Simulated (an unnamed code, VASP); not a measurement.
## Cross-check of Fe2As between VASP and the unnamed code

One calculation is typed for both programs; each brings its own data sets. How far apart do they land? The structure shown comes from an earlier run, which isn't shown and may have moved the atoms alone.

Method: plane waves, with VASP 6.6.1 beside it; LDA, in the unnamed code.

## (1) Set-up

It takes space group P4/nmm (No. 129, tetragonal). The conventional cell has a = 3.503 Å, b = 3.503 Å, c = 5.747 Å, α = 90.00°, β = 90.00°, γ = 90.00°. Nearest to Fe lie 4 As at 2.35 Å and 8 Fe at 2.48 to 2.57 Å. Nearest to Fe lie 5 As at 2.30 to 2.50 Å and 4 Fe at 2.57 Å. Nearest to As lie 9 Fe at 2.30 to 2.50 Å. Farther neighbours are not listed.

## (2) the unnamed code: elastic constants, LDA

The unnamed code runs on its default PAW (the set named soft_2) files.

Elastic constants are differences of stresses under small strains, so they test the stress and the mesh.

The input, input.yaml:

```yaml
crystal:
  lattice:
    - [3.5026987451, 0.0, 0.0]
    - [0.0, 3.5026987451, 0.0]
    - [0.0, 0.0, 5.7473387995]
  atoms:
    - { symbol: Fe, position: [0.0, 0.0, 0.0], spin: -1.29 }
    - { symbol: Fe, position: [0.5, 0.5, 0.0], spin: -1.29 }
    - { symbol: Fe, position: [0.0, 0.5, 0.3268864264], spin: -1.95 }
    - { symbol: Fe, position: [0.5, 0.0, 0.6731135736], spin: -1.95 }
    - { symbol: As, position: [0.0, 0.5, 0.7276612153] }
    - { symbol: As, position: [0.5, 0.0, 0.2723387847] }
kpoints:
  mp_grid: { grid: [4, 4, 4] }
hamiltonian:
  xc: lda
scf:
  occupations: { method: methfessel_paxton, width: 0.25 }
output:
  forces: true
  stress: true
  eigenvalues: true
  populations: true
magnetization:
  spin_polarized: true
elastic:
  mode: relaxed_ion
  stencil: two_point
  amplitude: 0.01
```

Command:

```console
dft run input.yaml --threads 4 --pin off --max-ram 16384MiB --backend cpu --events-out ev --progress --plain --runs-dir out
```

Numbers of over 12 decimals in the logs are rounded to 6 here.

Output:

```text
Engine: dft, x86_64-unknown-linux-gnu
Pseudopotentials: kind: paw
Pseudopotential: Fe, paw, valence charge 16, recommended cutoff 420 eV (normal), Fe.paw
Pseudopotential: As, paw, valence charge 15, recommended cutoff 420 eV (normal), As.paw
Functional definition: SPW92
  exchange = slater_x
  correlation = pw_c
Crystal: 6 atoms, lattice volume = 70.514 Å³
Basis set: ecut = 420 eV, 1359 PW (Γ)
Bands: 61, of which v1, the nominal top of the filled ones, is band 47 counted from 1 (46 counted from 0)
Symmetry: 16 space group operations
Space group: P4/nmm (ITA 129), of the structure as read, at distance tolerance 4.1e-5 Å
Magnetic group: BNS 129.411 (UNI 1071), of the structure as read, at distance tolerance 4.1e-5 Å
k-points: 18 of 64
Non-local potential: Fe, projectors of the file, l = 0: 3, l = 1: 2, l = 2: 3, l = 3: 1
Non-local potential: As, projectors of the file, l = 0: 2, l = 1: 2, l = 2: 3, l = 3: 1
PAW form: soft (Blöchl's): semilocal exchange-correlation on the pseudo side does not see the compensation charge
PAW frozen core: Fe, regenerated for the run's functional, and the local potential with it (the file was generated under x = pbe(κ = 0.804, μ = 0.219515), c = pbe(β = 0.066725))
PAW frozen core: As, regenerated for the run's functional, and the local potential with it (the file was generated under x = pbe(κ = 0.804, μ = 0.219515), c = pbe(β = 0.066725))
PAW one-centre angular grid: Fe, 590 points (default); XC on 64 Gauss nodes
PAW one-centre angular grid: As, 590 points (default); XC on 64 Gauss nodes
Initial density: superposition of atomic densities (chi_scale 0.1, normalization cell)
Starting moments: Σ|m| = 6.48 μB on 4 of 6 sites
Initial wavefunctions: pseudopotential atomic-orbital guess
Functional: x = slater, c = lda
SCF 1 converged in 24 iterations: F = -27228.136178 eV  dr2 = 2.76e-8
  greatest PAW one-centre occupation: 1.004 electrons in one spin orbital (limit 2), on the Fe atom at site 3 (counted from 0), in its partial waves of l = 1
Initial density: read from a saved state, or passed on in memory by an earlier SCF of this step, an earlier step, the calling program or the single point that the run made first
Stability of the state it starts from, as read at its close in the collinear treatment: not read, because cold or Methfessel-Paxton smearing, or corrected tetrahedra, fill the levels in a way that the test cannot read (fill_not_monotonic); its run was given moments
Starting moments: Σ|m| = 6.48 μB on 4 of 6 sites; this step starts from the density that it was given
iter 1 solved again at ethr=8.81e-8 eV; its pass at ethr=3.10e-3 eV (dr2=8.28e-5 eV) is discarded
SCF iter   1: F=—  HF=-27228.136172 eV  |F-HF|=—  |Δ(HF+E_count)|=         —  Δρ=4.24e-6 (↑4.24e-6 ↓1.70e-6)  dr2=2.67e-8  dr2_m=1.47e-9  M=-5.891 μB ∫|m|=6.296 μB  β_m=0.30  ethr=8.81e-8  ⟨swp⟩=3.6  Hψ=13240  notcnv=0
preconditioner: auto → Kerker (q_TF=auto, 2.862 Å⁻¹)  [metal: Δε(μ)=0.016 eV  Ē_g=8.176 eV  σ=0.250 eV  W_gap=0.05  n_scr=36 (ndim 8)  ℏωp=28.7 eV  f_vac=0.000  D(μ)=5.93/eV (n_scr^D=66)]
spin=Collinear: Kerker preconditioning applied to the charge; magnetization (m = ρ↑ − ρ↓) channel mixes plain (no charge-response kernel on spin).
SCF iter   2: F=—  HF=-27228.136178 eV  |F-HF|=—  |Δ(HF+E_count)|=   5.80e-6  S|Δr|=    0.00e0  Δρ=8.53e-6 (↑8.53e-6 ↓3.51e-6)  dr2=1.32e-7  dr2_m=4.27e-9  M=-5.891 μB ∫|m|=6.296 μB  β_m=0.30  ethr=2.84e-11  ⟨swp⟩=3.1  Hψ=4590  notcnv=0
SCF iter   3: F=—  HF=-27228.136178 eV  |F-HF|=—  |Δ(HF+E_count)|=   4.05e-9  S|Δr|=    0.00e0  Δρ=1.09e-6 (↑1.09e-6 ↓4.16e-7)  dr2=1.37e-9  dr2_m=1.14e-10  M=-5.891 μB ∫|m|=6.296 μB  β_m=0.39  ethr=2.84e-11  ⟨swp⟩=1.2  Hψ=2203  notcnv=0
SCF iter   4: F=—  HF=-27228.136178 eV  |F-HF|=—  |Δ(HF+E_count)|=  8.73e-11  S|Δr|=    0.00e0  Δρ=4.81e-7 (↑2.62e-7 ↓4.81e-7)  dr2=5.01e-10  dr2_m=2.13e-11  M=-5.891 μB ∫|m|=6.296 μB  β_m=0.35  ethr=1.46e-12  ⟨swp⟩=2.0  Hψ=2738  notcnv=0
SCF iter   5: F=—  HF=-27228.136178 eV  |F-HF|=—  |Δ(HF+E_count)|=  2.18e-11  S|Δr|=    0.00e0  Δρ=3.60e-7 (↑2.77e-7 ↓3.60e-7)  dr2=4.36e-10  dr2_m=5.46e-12  M=-5.891 μB ∫|m|=6.296 μB  β_m=0.47  ethr=5.32e-13 (applied; sched 1.00e-12)  ⟨swp⟩=1.0  Hψ=2196  notcnv=0
SCF iter   6: F=—  HF=-27228.136178 eV  |F-HF|=—  |Δ(HF+E_count)|=  4.37e-11  S|Δr|=    0.00e0  Δρ=1.51e-7 (↑1.51e-7 ↓1.39e-7)  dr2=7.92e-11  dr2_m=2.69e-13  M=-5.891 μB ∫|m|=6.296 μB  β_m=0.63  ethr=4.64e-13 (applied; sched 1.00e-12)  ⟨swp⟩=1.9  Hψ=2350  notcnv=0
SCF iter   7: F=—  HF=-27228.136178 eV  |F-HF|=—  |Δ(HF+E_count)|=  7.28e-12  S|Δr|=    0.00e0  Δρ=6.39e-8 (↑6.39e-8 ↓5.15e-8)  dr2=3.26e-12  dr2_m=1.24e-12  M=-5.891 μB ∫|m|=6.296 μB  β_m=0.81  ethr=8.42e-14 (applied; sched 1.00e-12)  ⟨swp⟩=1.3  Hψ=2240  notcnv=0
[...]
SCF iter   3: F=-27228.134470 eV  HF=-27228.134470 eV  |F-HF|=0.00e0  |Δ(HF+E_count)|=  7.28e-12  S|Δr|=    0.00e0  Δρ=6.76e-9 (↑5.17e-9 ↓6.76e-9)  dr2=9.93e-14  dr2_m=1.43e-15  M=-5.889 μB ∫|m|=6.295 μB  ethr=1.00e-12  ⟨swp⟩=2.3  Hψ=6350  notcnv=0
SCF 43 converged in 3 iterations: F = -27228.134470 eV  dr2 = 9.93e-14
SCF converged after 10 iterations
Stability not checked: this state was not tested for a lower state beside it, because cold or Methfessel-Paxton smearing, or corrected tetrahedra, fill the levels in a way that the test cannot read (fill_not_monotonic; see scf.lower_state_search)
Magnetization: -5.8905 μB (44.0547 up, 49.9453 down)
Absolute magnetization: 6.2952 μB (∫|ρ↑−ρ↓|, with the PAW one-centre terms)
Spin contamination: 0.0771 ħ² per cell (⟨S²⟩ above its minimum at these occupations)
Per-site moments (μB) at R_I (Å): [(-1.175108, 0.968903), (-1.175108, 0.968903), (-1.769370, 0.950140), (-1.769370, 0.950140), (0.040313, 0.950140), (0.040313, 0.950140)]
Free energy (F): -27228.136178 eV
Harris-Foulkes:  -27228.136178 eV  (|F-HF|=0.00e0)
Internal energy: -27228.140096 eV  (E = F + TS)
E sigma→0 (E₀):  -27228.137157 eV
Entropy (-TS):   0.003918 eV (0.653 meV/atom)
Fermi energy:    19.107175 eV
--- Per-component energies (eV) ---
  E_band       = -1034.227238
  E_kinetic    = 1639.965725
  E_local      = -11137.247884  (includes V_loc(G=0)·N_el)
  E_nonlocal   = -434.654716
  E_hartree    = 5213.651667
  E_xc         = -634.794573
  E_vxc        = -776.687977  (∫ρ·V_xc dr)
  E_paw        = -8737.440331  (= ΣΔE_a)
  E_vpaw       = -752.908735  (= ΣTr[D̂ρ^β])
  E_aug_tail   = 0.003004  (compensation charges beyond the density's cutoff)
  E_ewald      = -13143.379592
  E_core_change = 5.756603  (= ΣΔE_core)
  E_smearing   = 0.003918  (= −TS)
  E_closure    = -0.000000  (closes the sum)
  Σ components = -27228.136178   (vs F -27228.136178, Δ=0.00e0)
--- Forces (eV/Å), atoms counted from 1 ---
  atom   1  Fe     0.00000000     0.00000000     0.00000000
  atom   2  Fe     0.00000000     0.00000000     0.00000000
  atom   3  Fe     0.00000000     0.00000000     0.00000010
  atom   4  Fe     0.00000000     0.00000000    -0.00000010
  atom   5  As     0.00000000     0.00000000    -0.00000155
  atom   6  As     0.00000000     0.00000000     0.00000155
  max |Σ_I F_I| component: 0.00e0 eV/Å
--- Stress (GPa, compression-positive) ---
       -0.001271       0.000000       0.000000
        0.000000      -0.001271       0.000000
        0.000000       0.000000      -0.001138
  P = ⅓ Tr σ = -0.0012 GPa (-0.012 kbar)
--- Band table (eV; the first three rows and the last of 36) ---
  k-point 0 ↑: bands = [... 43 lower, 19.1815, 19.5155, 19.5155, 19.9170, 19.9391, 19.9391, 20.1628, 20.8898, ... 10 higher]
  k-point 1 ↑: bands = [... 43 lower, 19.0058, 19.0058, 19.0307, 20.0708, 20.1635, 20.5501, 20.5501, 20.8898, ... 10 higher]
  k-point 2 ↑: bands = [... 43 lower, 18.6103, 18.8605, 19.0558, 20.1602, 20.1991, 20.8898, 21.2568, 21.2568, ... 10 higher]
  k-point 17 ↓: bands = [... 43 lower, 17.5978, 17.6151, 17.6151, 18.3672, 18.3672, 18.5498, 18.5498, 18.7641, ... 10 higher]
--- Elastic constants: 4 strain directions × 2 members + reference (group order 16) ---
  dense FFT box of the reference and of every strained cell: 24×24×40
  strains applied: 11, 33, 23, 12; error gains: componentwise 1.00 (the most a stress slope's error grows in a printed constant), spectral 1.41 (1 for all six strains in a standard setting)
  reference relaxed by the batch: 3 steps; max|allowed force component| 1.78e-4 eV/Å at the deck's positions, 1.57e-6 at the last accepted step, 1.55e-6 by the solve of record
  largest displacement 2.6e-5 Å; the constants are those of the deck's cell at these positions:
  atoms:
    - { symbol: Fe, position: [0, 0, 0.0] }
    - { symbol: Fe, position: [0.5, 0.5, 0.0] }
    - { symbol: Fe, position: [0, 0.5, 0.326891] }
    - { symbol: Fe, position: [0.5, 0, 0.673109] }
    - { symbol: As, position: [0, 0.5, 0.727662] }
    - { symbol: As, position: [0.5, 0, 0.272338] }
  C = ∂σ_k/∂η_j (tension-positive GPa; Voigt order 11 22 33 23 13 12):
       225.529    126.746    146.017      0.000      0.000     -0.000
       126.746    225.529    146.017      0.000      0.000     -0.000
       146.960    146.960    335.525      0.000      0.000     -0.000
         0.000      0.000      0.000     57.153      0.000      0.000
         0.000      0.000      0.000      0.000     57.153      0.000
        -0.000     -0.000      0.000      0.000      0.000     77.949
  reference stress σ⁰ (GPa):      0.001      0.001      0.001     -0.000     -0.000     -0.000
  C* (energy form; C + prestress term) asymmetry max|C*_kj − C*_jk| = 9.430e-1 GPa — a small one proves nothing (zero by symmetry where the batch's group is 432, −43m or m−3m); a large one is finite-difference/SCF noise where every solve meets its electron count
  moduli (Voigt/Reuss/Hill, GPa): K = 180.67/172.12/176.39   G = 62.91/60.63/61.77   E = 165.94   ν = 0.343
  mechanically stable: yes (min eigenvalue of sym C = 57.15 GPa)
  strain η (Voigt 11):  stress-route row diagonal C_11 = 225.53 GPa, energy-path curvature d²(F+E_count+ΔE)/dδ²/Ω₀ = 225.35 GPa
         δ    σ_11 (GPa)             F (eV)   n_scf  n_hpsi   n_pw
    -1.000e-2      -2.3303      -27228.1311651       3   32879   1384   relax 4 steps, max|allowed force component| 3.39e-5 eV/Å
     1.000e-2       2.1803      -27228.1313672       3   33059   1416   relax 4 steps, max|allowed force component| 2.31e-5 eV/Å
  strain η (Voigt 33):  stress-route row diagonal C_33 = 335.53 GPa, energy-path curvature d²(F+E_count+ΔE)/dδ²/Ω₀ = 334.88 GPa
         δ    σ_33 (GPa)             F (eV)   n_scf  n_hpsi   n_pw
    -1.000e-2      -3.2915      -27228.1290134       2   16028   1416   relax 4 steps, max|allowed force component| 4.55e-7 eV/Å
     1.000e-2       3.4190      -27228.1287481       3   21576   1424   relax 4 steps, max|allowed force component| 1.21e-6 eV/Å
  strain η (Voigt 23):  stress-route row diagonal C_44 = 57.15 GPa, energy-path curvature d²(F+E_count+ΔE)/dδ²/Ω₀ = 57.18 GPa
         δ    σ_23 (GPa)             F (eV)   n_scf  n_hpsi   n_pw
    -1.000e-2      -0.5715      -27228.1349961       3   36458   1416   relax 6 steps, max|allowed force component| 4.31e-6 eV/Å
     1.000e-2       0.5715      -27228.1349961       3   36473   1416   relax 4 steps, max|allowed force component| 4.15e-5 eV/Å
  strain η (Voigt 12):  stress-route row diagonal C_66 = 77.95 GPa, energy-path curvature d²(F+E_count+ΔE)/dδ²/Ω₀ = 77.75 GPa
         δ    σ_12 (GPa)             F (eV)   n_scf  n_hpsi   n_pw
    -1.000e-2      -0.7795      -27228.1344702       4   28862   1408   relax 2 steps, max|allowed force component| 9.69e-6 eV/Å
     1.000e-2       0.7795      -27228.1344702       3   25666   1408   relax 2 steps, max|allowed force component| 4.51e-8 eV/Å
--- Löwdin populations: 6 sites ---
  site symbol       q [e]    m [muB]
     0     Fe     15.7309    -1.2076
     1     Fe     15.7309    -1.2076
     2     Fe     15.6500    -1.8425
     3     Fe     15.6500    -1.8425
     4     As     15.2173     0.0782
     5     As     15.2173     0.0782
  spilling = 0.008550 (of n_electrons = 94.000000)
```

It took 88 s on 4 threads of AMD EPYC 9R14 (Zen 4), shared host; peak memory 0.68 GiB.

(Continued in part 2 of 3.)

[Lines on the potential files, build, host, timing and source positions are cut from VASP's logs without a mark.]

[Logs are printed without paths, hosts, clocks, repeated set-up lines and the standing remarks that a program may print on its own settings, such as how far it seeks lower states.]

[Hosts, paths, dates, database ids (printed as entryN), source tags and the programs' standing remarks are cut or masked in the printed files.]

[VASP runs that did not converge can be left out without a line of their own.]
